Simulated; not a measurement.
# TiRu: LAPW beside PAW

Does the method matter for TiRu? The same cell, functional and mesh are run with all-electron LAPW, frozen-core PAW and datasets made for this crystal.

Program: an electronic-structure code. Level of theory: DFT PBEsol, scalar-relativistic. These are calculated values, not measurements.

## 1. Starting point

Symmetry: Pm-3m, No. 221, cubic system. The conventional cell has a = 3.067 Å, b = 3.067 Å, c = 3.067 Å, α = 90.00°, β = 90.00°, γ = 90.00°. Around Ti (site symmetry m-3m) lie 8 Ru at 2.66 Å. Around Ru (site symmetry m-3m) lie 8 Ti at 2.66 Å.

Structure file:

```cif
data_structure
_symmetry_space_group_name_H-M 'Pm-3m'
_symmetry_Int_Tables_number 221
_cell_length_a 3.0670
_cell_length_b 3.0670
_cell_length_c 3.0670
_cell_angle_alpha 90.000
_cell_angle_beta 90.000
_cell_angle_gamma 90.000
_cell_volume 28.85
loop_
_atom_site_label
_atom_site_type_symbol
_atom_site_symmetry_multiplicity
_atom_site_Wyckoff_symbol
_atom_site_fract_x
_atom_site_fract_y
_atom_site_fract_z
_atom_site_occupancy
Ti1 Ti 1 b 0.50000 0.50000 0.50000 1
Ru1 Ru 1 a 0.00000 0.00000 0.00000 1
```

The file gives the conventional cell by its symmetry; the runs use the cell typed in the input.

The cell is a deposited one (Crystallography Open Database entry 1527977); the temperature and pressure of the measurement aren't taken into account, and nothing was relaxed.

Atoms are numbered in the order of the input: Ti1, Ru2.

## 2. All-electron LAPW

input.yaml reads:

```yaml
crystal:
  lattice:
    - [3.067, 0.0, 0.0]
    - [0.0, 3.067, 0.0]
    - [0.0, 0.0, 3.067]
  atoms:
    - { symbol: Ti, position: [0.5, 0.5, 0.5] }
    - { symbol: Ru, position: [0.0, 0.0, 0.0] }
kpoints:
  mp_grid: { grid: [12, 12, 12] }
  band_path:
    path:
      - [0.0, 0.0, 0.0]
      - [0.0, 0.5, 0.0]
      - [0.5, 0.5, 0.0]
      - [0.0, 0.0, 0.0]
      - [0.5, 0.5, 0.5]
      - [0.0, 0.5, 0.0]
      - [0.5, 0.5, 0.5]
      - [0.5, 0.5, 0.0]
    npoints: 14
scf:
  occupations: { method: fermi_dirac, width: 0.05 }
hamiltonian:
  xc: pbesol
  pseudopotentials: { kind: all_electron, lapw: { basis_error: 0.0005 } }
output:
  forces: true
  stress: true
  eigenvalues: true
  populations: true
  dos: { projected: true, de: 0.2, e_range: [-14, 8] }
```

Command:

```
dft run input.yaml --threads 1 --pin off --max-ram 3072MiB --backend cpu --events-out ev --progress --plain --runs-dir out
```

## 3. Frozen-core PAW

input.yaml, as its differences from that of step 2:

```diff
@@ -25,3 +25,3 @@
   xc: pbesol
-  pseudopotentials: { kind: all_electron, lapw: { basis_error: 0.0005 } }
+  pseudopotentials: { kind: paw }
 output:
@@ -30,3 +30,9 @@
   eigenvalues: true
+  efg: { contact_densities: true }
   populations: true
+  bader: true
   dos: { projected: true, de: 0.2, e_range: [-14, 8] }
+  write_density: true
+  write_potential: true
+  elf: true
+  volumetric_format: npy
```

## 4. Datasets made for this crystal

input.yaml, as its differences from that of step 3:

```diff
@@ -20,3 +20,3 @@
       - [0.5, 0.5, 0.0]
-    npoints: 14
+    npoints: 8
 scf:
@@ -25,3 +25,3 @@
   xc: pbesol
-  pseudopotentials: { kind: paw }
+  pseudopotentials: { kind: all_electron, datasets: crystal }
 output:
@@ -31,8 +31 @@
   efg: { contact_densities: true }
-  populations: true
-  bader: true
-  dos: { projected: true, de: 0.2, e_range: [-14, 8] }
-  write_density: true
-  write_potential: true
-  elf: true
-  volumetric_format: npy
```

(Steps that only read results are left out.)

**Question.** What will these runs give? Wanted: pressure; gap; Bader charges; highest ELF.

As calculated:

| quantity | value |
| --- | --- |
| pressure | LAPW -4.62, PAW -4.58, crystal datasets -4.61 GPa |
| gap (LAPW) | none |
| Bader charges (PAW) | Ti1 +1.30, Ru2 -1.30 e |
| highest ELF (PAW) | 0.46, 1.64 Å from Ru |

**Reading.** The pressure of -4.6 GPa pushes the cell to shrink, with the atoms held in place. Bands cross the Fermi level: the crystal is a metal at this level. Ti 3d carries the largest share, 60 %, of the projected states within 0.3 eV of the Fermi level. The projection holds only the free atom's occupied shells (Ti 4s, Ti 3d, Ru 5s, Ru 4d in this range). In pressure, PAW differs from LAPW by +0.03 GPa. The price, with the outputs that each input asks for: 32 s for LAPW against 14 s for PAW, about 2.3 to one.

Run times: 3 timed runs behind this (inputs of 2 atoms) took 14 to 32 s of wall time each, on one thread of Arm Neoverse V2. The hosts were shared with other jobs. The program was a development build.
